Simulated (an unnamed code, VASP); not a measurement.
## Cross-check of Si55C36O48 (amorphous SiO2 against SiC(0001), +10 O) between VASP and the unnamed code

Aim: how closely do two programs agree when they are given the same cell, functional and k mesh? The cell is taken from a series of runs on this material, whose earlier steps may have relaxed, scaled, displaced or heated it; both programs get it as it stands.

Main program and level: unnamed code; plane waves, with VASP 6.6.1 beside it; PBE.

## Step 1: The starting structure

The cell holds 139 atoms: 55 Si, 36 C and 48 O. Cell: a = 9.270 Å, b = 10.704 Å, c = 17.889 Å, α = 90.0°, β = 90.0°, γ = 90.0°. It derives from SiC (6 planes of 4H-SiC(0001)). A slab of 6 planes of 4H-SiC(0001) (starting lattice constant a = 3.09 A, c = 10.11 A), 9.27 x 10.70 A in plane. 67 atoms (19 Si, 48 O) packed at random between the slab and its periodic image at 2.2 g/cm^3 (a layer of 9.9 A) and pushed apart as soft spheres. Langevin MD at fixed cell with the MACE-MP-0b2 small potential (Batatia et al., arXiv:2401.00096), steps of 1.5 fs: 0.63 ps at 3200 K with the crystal held, 3200 to 1100 K in 1.8 ps with the crystal held, 1100 to 300 K in 0.9 ps with its inner planes held; soft walls kept the melt out of the crystal while it was held. Then all atoms and the cell's height relaxed. The structure's axis is c.

## Step 2: unnamed code: single point, PBE

The unnamed code runs on its default PAW (the set named soft_2) files.

With cell and atoms fixed, the geometry can't cause a difference; cores, projectors, grids and the points listed under the comparison can.

Contents of input.yaml:

```yaml
crystal:
  lattice:
    - [9.27, 0.0, 0.0]
    - [0.0, 10.70407, 0.0]
    - [0.0, 0.0, 17.88906]
  atoms:
    - { symbol: Si, position: [0.00077, 0.00031, 0.04886] }
    - { symbol: Si, position: [0.0072, 0.00016, 0.33023] }
    - { symbol: Si, position: [0.99637, 0.16556, 0.18775] }
    - { symbol: C, position: [0.00232, 0.00177, 0.2253] }
    - { symbol: C, position: [0.99168, 0.16329, 0.0816] }
    - { symbol: C, position: [0.16685, 0.06865, 0.38465] }
    - { symbol: Si, position: [0.16371, 0.25063, 0.08235] }
    - { symbol: Si, position: [0.16255, 0.24501, 0.38403] }
    - { symbol: Si, position: [0.1615, 0.42348, 0.18182] }
    - { symbol: C, position: [0.16841, 0.25169, 0.19051] }
    - { symbol: C, position: [0.15882, 0.4242, 0.06991] }
    - { symbol: C, position: [0.00607, 0.3271, 0.35736] }
    - { symbol: Si, position: [0.99212, 0.5063, 0.03352] }
    - { symbol: Si, position: [0.00262, 0.49293, 0.33319] }
    - { symbol: Si, position: [0.99963, 0.66526, 0.18535] }
    - { symbol: C, position: [0.00019, 0.50015, 0.22104] }
    - { symbol: C, position: [0.99959, 0.66863, 0.07504] }
    - { symbol: C, position: [0.17635, 0.57867, 0.3619] }
    - { symbol: Si, position: [0.16552, 0.75517, 0.04081] }
    - { symbol: Si, position: [0.17545, 0.74333, 0.32672] }
    - { symbol: Si, position: [0.16702, 0.91623, 0.18842] }
    - { symbol: C, position: [0.16578, 0.74865, 0.22115] }
    - { symbol: C, position: [0.16719, 0.91875, 0.08251] }
    - { symbol: C, position: [0.01456, 0.83328, 0.36557] }
    - { symbol: Si, position: [0.33346, 0.99342, 0.0408] }
    - { symbol: Si, position: [0.33211, 0.00112, 0.33541] }
    - { symbol: Si, position: [0.33493, 0.16274, 0.18779] }
    - { symbol: C, position: [0.3316, 0.00107, 0.2277] }
    - { symbol: C, position: [0.33618, 0.16102, 0.07362] }
    - { symbol: C, position: [0.51088, 0.07535, 0.37734] }
[... 103 atom lines left out ...]
    - { symbol: O, position: [0.81858, 0.77228, 0.95764] }
    - { symbol: O, position: [0.64508, 0.71385, 0.57601] }
    - { symbol: O, position: [0.33022, 0.97747, 0.95044] }
    - { symbol: O, position: [0.29265, 0.31194, 0.43643] }
    - { symbol: O, position: [0.9591, 0.30407, 0.70631] }
    - { symbol: O, position: [0.4044, 0.27047, 0.63718] }
kpoints:
  mp_grid: { grid: [1, 1, 1] }
hamiltonian:
  xc: pbe
scf:
  occupations: { method: fermi_dirac, width: 0.025 }
output:
  forces: true
  stress: true
  populations: true
  dos:
    method: { smearing: { sigma: 0.08 } }
    de: 0.05
    projected:
      site_lists:
        layer_1: [0, 2, 4, 6, 8, 9, 10, 12, 14, 16, 18, 20, 22, 24, 26, 28, 30, 32, 34, 36, 38, 40, 42, 44, 45, 46, 48, 50, 52, 54, 56, 58, 60, 62, 64, 66, 68, 70]
        layer_2: [1, 3, 11, 13, 15, 17, 19, 21, 23, 25, 27, 31, 33, 35, 37, 39, 47, 49, 51, 55, 57, 61, 63, 65, 67, 69]
        layer_3: [5, 7, 29, 41, 43, 53, 59, 71, 72, 76, 93, 99, 102, 112, 115, 121, 123, 128, 131, 132, 136]
        layer_4: [74, 79, 81, 82, 83, 84, 88, 89, 91, 94, 101, 105, 108, 110, 111, 113, 118, 125, 130, 134, 138]
        layer_5: [73, 75, 85, 90, 92, 95, 96, 97, 98, 100, 103, 104, 106, 107, 119, 122, 127, 137]
        layer_6: [77, 78, 80, 86, 87, 109, 114, 116, 117, 120, 124, 126, 129, 133, 135]
  eigenvalues: true
  write_density: true
  write_potential: true
  volumetric_format: npy
```

Launch:

```
$ dft run input.yaml --threads 4 --pin off --max-ram 8192MiB --backend cpu --events-out ev --progress --plain --runs-dir out
```

Numbers of over 12 decimals in the logs are rounded to 6 here.

The program printed:

```text
Engine: dft, aarch64-unknown-linux-gnu
Pseudopotentials: kind: paw
Pseudopotential: Si, paw, valence charge 4, recommended cutoff 420 eV (normal), Si.paw
Pseudopotential: C, paw, valence charge 4, recommended cutoff 420 eV (normal), C.paw
Pseudopotential: O, paw, valence charge 6, recommended cutoff 420 eV (normal), O.paw
Functional definition: PBE
  parameter kappa = 0.804
  parameter beta = 0.066725
  exchange = pbe_x(kappa = kappa, mu = beta*pi^2/3)
  correlation = pbe_c(beta = beta)
Crystal: 139 atoms, lattice volume = 1775.073 Å³
Basis set: ecut = 420 eV, 34683 PW (Γ), exchange–correlation on 128×144×240 points (8 copies of the dense FFT grid, shifted against one another)
Bands: 465, of which v1, the nominal top of the filled ones, is band 326 counted from 1 (325 counted from 0)
Symmetry: 1 space group operations
Space group: P1 (ITA 1), of the structure as read, at distance tolerance 1.2e-4 Å
k-points: 1
Non-local potential: Si, projectors of the file, l = 0: 2, l = 1: 2, l = 2: 2
Non-local potential: C, projectors of the file, l = 0: 2, l = 1: 2, l = 2: 1
Non-local potential: O, projectors of the file, l = 0: 2, l = 1: 2, l = 2: 1
PAW form: soft (Blöchl's): semilocal exchange-correlation on the pseudo side does not see the compensation charge
PAW one-centre angular grid: Si, 110 points (default); XC on 64 Gauss nodes
PAW one-centre angular grid: C, 110 points (default); XC on 64 Gauss nodes
PAW one-centre angular grid: O, 110 points (default); XC on 64 Gauss nodes
Initial density: superposition of atomic densities (neutral atoms: chi_scale 0, normalization atom), corrected by the library's trained network
Initial wavefunctions: pseudopotential atomic-orbital guess
Functional: x = pbe(κ = 0.804, μ = 0.219515), c = pbe(β = 0.066725)
SCF iter   1: F=—  HF=-71279.955430 eV  |F-HF|=—  |Δ(HF+E_count)|=         —  Δρ=8.54e-3  dr2=3.22e0  ethr=1.77e-3  ⟨swp⟩=7.0  Hψ=2075  notcnv=0  defer=126
preconditioner: auto → Resta (q_TF=auto, 2.309 Å⁻¹)  ε∞=3.7  [insulator: Δε(μ)=0.487 eV  Ē_g=13.824 eV  σ=0.025 eV  W_gap=1.00  n_scr=376 (ndim 8)  ℏωp=22.5 eV  f_vac=0.136  D(μ)=0.01/eV (n_scr^D=0)  ε∞_Penn≈3.7]
SCF iter   2: F=—  HF=-71279.615478 eV  |F-HF|=—  |Δ(HF+E_count)|=   3.40e-1  Δρ=1.24e-2  dr2=4.63e0  ethr=4.95e-4  ⟨swp⟩=3.0  Hψ=838  notcnv=0  defer=128
SCF iter   3: F=—  HF=-71279.530872 eV  |F-HF|=—  |Δ(HF+E_count)|=   8.46e-2  Δρ=9.13e-3  dr2=2.70e0  ethr=4.95e-4  ⟨swp⟩=3.0  Hψ=667  notcnv=0  defer=128
SCF iter   4: F=—  HF=-71279.360441 eV  |F-HF|=—  |Δ(HF+E_count)|=   1.70e-1  Δρ=5.92e-3  dr2=2.14e0  ethr=4.14e-4  ⟨swp⟩=2.0  Hψ=536  notcnv=0  defer=128
SCF iter   5: F=—  HF=-71279.306767 eV  |F-HF|=—  |Δ(HF+E_count)|=   5.37e-2  Δρ=3.08e-3  dr2=3.18e-1  ethr=3.28e-4  ⟨swp⟩=2.0  Hψ=341  notcnv=0  defer=128
SCF iter   6: F=—  HF=-71279.281409 eV  |F-HF|=—  |Δ(HF+E_count)|=   2.54e-2  Δρ=1.54e-3  dr2=5.83e-2  ethr=4.87e-5  ⟨swp⟩=2.0  Hψ=549  notcnv=0  defer=128
SCF iter   7: F=—  HF=-71279.276296 eV  |F-HF|=—  |Δ(HF+E_count)|=   5.11e-3  Δρ=9.29e-4  dr2=4.23e-2  ethr=8.95e-6  ⟨swp⟩=2.0  Hψ=646  notcnv=0  defer=128
SCF iter   8: F=—  HF=-71279.275258 eV  |F-HF|=—  |Δ(HF+E_count)|=   1.04e-3  Δρ=5.25e-4  dr2=2.28e-2  ethr=6.49e-6  ⟨swp⟩=2.0  Hψ=338  notcnv=0  defer=128
SCF iter   9: F=—  HF=-71279.274745 eV  |F-HF|=—  |Δ(HF+E_count)|=   5.13e-4  Δρ=3.83e-4  dr2=1.27e-2  ethr=3.49e-6  ⟨swp⟩=2.0  Hψ=338  notcnv=0  defer=128
SCF iter  10: F=—  HF=-71279.274426 eV  |F-HF|=—  |Δ(HF+E_count)|=   3.19e-4  Δρ=2.48e-4  dr2=3.13e-3  ethr=1.95e-6  ⟨swp⟩=2.0  Hψ=338  notcnv=0  defer=128
SCF iter  11: F=—  HF=-71279.274284 eV  |F-HF|=—  |Δ(HF+E_count)|=   1.42e-4  Δρ=5.59e-5  dr2=9.27e-5  ethr=4.80e-7  ⟨swp⟩=2.0  Hψ=656  notcnv=0  defer=128
SCF iter  12: F=—  HF=-71279.276368 eV  |F-HF|=—  |Δ(HF+E_count)|=   2.08e-3  Δρ=3.00e-5  dr2=2.70e-5  ethr=1.42e-8  ⟨swp⟩=2.0  Hψ=651  notcnv=0  defer=128
SCF iter  13: F=—  HF=-71279.276371 eV  |F-HF|=—  |Δ(HF+E_count)|=   3.04e-6  Δρ=3.72e-5  dr2=7.05e-5  ethr=4.13e-9  ⟨swp⟩=2.0  Hψ=656  notcnv=0  defer=128  recentre
SCF iter  14: F=—  HF=-71279.276368 eV  |F-HF|=—  |Δ(HF+E_count)|=   2.59e-6  Δρ=9.08e-6  dr2=2.51e-6  ethr=4.13e-9  ⟨swp⟩=2.0  Hψ=636  notcnv=0  defer=128
SCF iter  15: F=—  HF=-71279.276368 eV  |F-HF|=—  |Δ(HF+E_count)|=   2.48e-8  Δρ=2.70e-6  dr2=2.68e-7  ethr=3.85e-10  ⟨swp⟩=2.0  Hψ=345  notcnv=0  defer=128
SCF iter  16: F=—  HF=-71279.276368 eV  |F-HF|=—  |Δ(HF+E_count)|=   2.53e-8  Δρ=2.63e-6  dr2=2.51e-7  ethr=1.53e-11  ⟨swp⟩=22.0  Hψ=4766  notcnv=0
SCF iter  17: F=-71279.276368 eV  HF=-71279.276368 eV  |F-HF|=2.95e-8  |Δ(HF+E_count)|=   2.07e-8  Δρ=1.18e-6  dr2=3.81e-8  ethr=1.53e-11  ⟨swp⟩=7.0  Hψ=2912  notcnv=0
SCF 1 converged in 17 iterations: F = -71279.276368 eV  dr2 = 3.81e-8
[...]
atom 124  O      0.01228046     0.01119618    -0.02263244
  atom 125  O      0.01494998     0.00298199     0.00433754
  atom 126  O      0.01572681    -0.01490238    -0.00099326
  atom 127  O     -0.01577383     0.00953357    -0.00083731
  atom 128  O     -0.01158703     0.00966650     0.00881551
  atom 129  O      0.04408834    -0.00715426     0.00565190
  atom 130  O      0.00250080    -0.00037255     0.00024159
  atom 131  O     -0.00267235    -0.00240665     0.00460789
  atom 132  O     -0.00161278    -0.00581626    -0.00530375
  atom 133  O      0.00086710     0.00273647     0.00155952
  atom 134  O      0.00384458    -0.00222154     0.01198926
  atom 135  O     -0.00317512    -0.00777055    -0.01691599
  atom 136  O      0.00367313     0.01799974     0.01765563
  atom 137  O      0.01248508    -0.00798911    -0.01823176
  atom 138  O     -0.01903670    -0.00888977     0.01934202
  atom 139  O     -0.00166575     0.01432041     0.00082022
  max |Σ_I F_I| component: 4.51e-4 eV/Å
--- Stress (GPa, compression-positive) ---
        2.437509      -0.171765      -0.843808
       -0.171765       0.989298       0.933920
       -0.843810       0.933920       0.017282
  P = ⅓ Tr σ = 1.1480 GPa (11.480 kbar)
--- Band table (eV) ---
  k-point 0: bands = [... 322 lower, 5.8645, 6.0023, 6.3697, 6.5369, 6.6761, 6.8619, 7.1668, 7.6349, ... 135 higher]
--- Löwdin populations: 139 sites ---
  site symbol       q [e]
     0     Si      2.7012
     1     Si      2.9959
     2     Si      2.8895
     3      C      4.9821
     4      C      5.0621
     5      C      4.9763
     6     Si      2.8307
     7     Si      2.7144
     8     Si      2.8978
     9      C      5.0479
    10      C      5.0149
    11      C      4.9916
    12     Si      2.7214
    13     Si      2.8896
    14     Si      2.9575
    15      C      4.9820
    16      C      5.0130
    17      C      5.0120
    18     Si      2.7327
    19     Si      2.9505
    20     Si      2.9413
    21      C      4.9908
    22      C      5.0433
    23      C      4.4827
[...]
131      O      6.3064
   132      O      6.7496
   133      O      6.7722
   134      O      6.7909
   135      O      6.7568
   136      O      6.4878
   137      O      6.7855
   138      O      6.3924
  spilling = 0.012629 (of n_electrons = 652.000000)
```

Wall time 49 s (4 threads of Arm Neoverse V2, shared host); peak memory 2.4 GiB.

Reading the cycles: dr2 is the Hartree energy of the density residual (eV), the measure of convergence; HF is the Harris–Foulkes estimate of the energy, which meets the free energy F at convergence.

## Step 3: VASP: single point, PBE

The same cell, functional, mesh and smearing now go to VASP, with its own data sets.

Lines of VASP's logs that name or quote its potential files are left out.

Contents of INCAR:

```
SYSTEM = Si55C36O48
PREC = Accurate
ENCUT = 600
EDIFF = 1E-06
NELM = 120
ISMEAR = -1
SIGMA = 0.025
LREAL = Auto
ALGO = Normal
GGA = PE
NBANDS = 423
LORBIT = 11
LWAVE = .FALSE.
LCHARG = .FALSE.
ISIF = 2
LASPH = .TRUE.
GGA_COMPAT = .FALSE.
EFERMI = MIDGAP
```

Contents of POSCAR:

```
Si55C36O48
1.0
    9.2700000000      0.0000000000      0.0000000000
    0.0000000000     10.7040700000      0.0000000000
    0.0000000000      0.0000000000     17.8890600000
Si C O
55 36 48
Direct
    0.0007700000      0.0003100000      0.0488600000
    0.0072000000      0.0001600000      0.3302300000
    0.9963700000      0.1655600000      0.1877500000
    0.1637100000      0.2506300000      0.0823500000
    0.1625500000      0.2450100000      0.3840300000
    0.1615000000      0.4234800000      0.1818200000
    0.9921200000      0.5063000000      0.0335200000
    0.0026200000      0.4929300000      0.3331900000
    0.9996300000      0.6652600000      0.1853500000
    0.1655200000      0.7551700000      0.0408100000
    0.1754500000      0.7433300000      0.3267200000
    0.1670200000      0.9162300000      0.1884200000
    0.3334600000      0.9934200000      0.0408000000
    0.3321100000      0.0011200000      0.3354100000
    0.3349300000      0.1627400000      0.1877900000
    0.4994800000      0.2482900000      0.0644600000
    0.4949700000      0.2383700000      0.3264400000
    0.5001200000      0.4162600000      0.1888700000
    0.3294100000      0.5020200000      0.0434600000
    0.3322500000      0.4922200000      0.3214800000
    0.3275000000      0.6642400000      0.1854100000
    0.5020900000      0.7491500000      0.0886900000
    0.5108500000      0.7393700000      0.3727600000
    0.4995000000      0.9198700000      0.1918900000
    0.6672200000      0.9963800000      0.0485500000
    0.6725600000      0.9871000000      0.3375300000
    0.6693600000      0.1623500000      0.1910600000
    0.8336700000      0.2474200000      0.0461100000
    0.8512800000      0.2453500000      0.3267600000
    0.8337400000      0.4179100000      0.1868100000
[... 103 atom lines left out ...]
    0.8185800000      0.7722800000      0.9576400000
    0.6450800000      0.7138500000      0.5760100000
    0.3302200000      0.9774700000      0.9504400000
    0.2926500000      0.3119400000      0.4364300000
    0.9591000000      0.3040700000      0.7063100000
    0.4044000000      0.2704700000      0.6371800000
```

Contents of KPOINTS:

```
Automatic mesh
0
Gamma
1 1 1
0 0 0
```

Potentials, in the order of the species: Si, C and O (PBE family, release 64).

Launch:

```
$ export OMP_NUM_THREADS=3
$ mpirun -np 1 vasp_gam
```

The program printed:

```text
[banner, memory and clock lines left out]
running    1 mpi-ranks, on    1 nodes
[...]
Offloading initialized ...    1 GPUs detected
[...]
LDA part: xc-table for (Slater+PW92), standard interpolation
 POSCAR, INCAR and KPOINTS ok, starting setup
[...]
entering main loop
       N       E                     dE             d eps       ncg     rms          rms(c)
DAV:   1     0.556023421966E+04    0.55602E+04   -0.39481E+05   846   0.167E+03
DAV:   2    -0.585032957419E+03   -0.61453E+04   -0.58579E+04  1053   0.356E+02
DAV:   3    -0.114152139897E+04   -0.55649E+03   -0.55019E+03  1012   0.108E+02
DAV:   4    -0.115751166436E+04   -0.15990E+02   -0.15896E+02  1004   0.198E+01
[...]
DAV:  30    -0.102691206305E+04    0.78126E-05   -0.38039E-06   700   0.477E-03    0.136E-02
DAV:  31    -0.102691206095E+04    0.20944E-05   -0.67262E-06   796   0.647E-03    0.961E-03
DAV:  32    -0.102691206098E+04   -0.29748E-07   -0.29415E-06   708   0.258E-03
   1 F= -.10269121E+04 E0= -.10269009E+04  d E =-.222694E-01
```

From OUTCAR (step 3):

```text
  FREE ENERGIE OF THE ION-ELECTRON SYSTEM (eV)
  ---------------------------------------------------
  free  energy   TOTEN  =     -1026.9120609818 eV

  energy  without entropy=    -1026.8897915444  energy(sigma->0) =    -1026.90092626

[... 1 further part left out ...]
```

The run ends at a pressure of 1.09 GPa, with forces up to 0.42 eV/Å.

## Step 4: Differences

Known differences besides the potentials themselves: the cutoff is 420 eV in the unnamed code and 600 eV in VASP (PREC = Accurate, projectors in real space). Total energies have different zeros and are not compared.

The two programs side by side:

| quantity | unnamed code | VASP | difference |
| --- | --- | --- | --- |
| pressure (GPa) | 1.15 | 1.09 | +0.06 |
| gap on the k mesh (eV) | 0.139 | 0.139 | 0.000 |

Forces on 7 of the 139 atoms, those with the largest forces and the largest differences (eV/Å; atoms numbered as in POSCAR):

| atom | unnamed code x, y, z | VASP x, y, z |
| --- | --- | --- |
| C70 | -0.004, -0.001, 0.005 | 0.006, -0.054, -0.345 |
| C82 | -0.009, -0.004, -0.014 | -0.025, -0.051, -0.353 |
| C85 | 0.000, 0.012, 0.006 | 0.009, 0.055, -0.418 |
| O94 | 0.014, -0.002, 0.030 | 0.038, 0.042, 0.371 |
| O103 | -0.006, -0.002, 0.007 | -0.038, -0.008, 0.194 |
| O116 | 0.005, -0.014, -0.050 | 0.000, -0.048, 0.379 |
| O132 | -0.002, -0.006, -0.005 | -0.017, 0.044, 0.350 |

The forces differ by 53 meV/Å r.m.s., where the r.m.s. force is 0.010 eV/Å in the unnamed code and 0.053 eV/Å in VASP: the atoms lie near their places of rest in the unnamed code, so a percentage would say little (all taken over all components). A gap on the mesh is an upper bound, since the band edges may lie between its points.

## Step 5: Summary of results

| Item | Value |
| --- | --- |
| r.m.s. force difference (single point, PBE) | 53 meV/Å |

In words: The r.m.s. force difference is 53 meV/Å (single point, PBE), beyond the 12 meV/Å picked in this series as the mark of a large difference. What causes the difference of the single point, PBE pair stays open here. How closely two codes agree says nothing of how well the functional describes the real material.

[Lines on the potential files, build, host, timing and source positions are cut from VASP's logs without a mark.]

[Logs are printed without paths, hosts, clocks, repeated set-up lines and the standing remarks that a program may print on its own settings, such as how far it seeks lower states.]

[Hosts, paths, dates, database ids (printed as entryN), source tags and the programs' standing remarks are cut or masked in the printed files.]

[VASP runs that did not converge can be left out without a line of their own.]
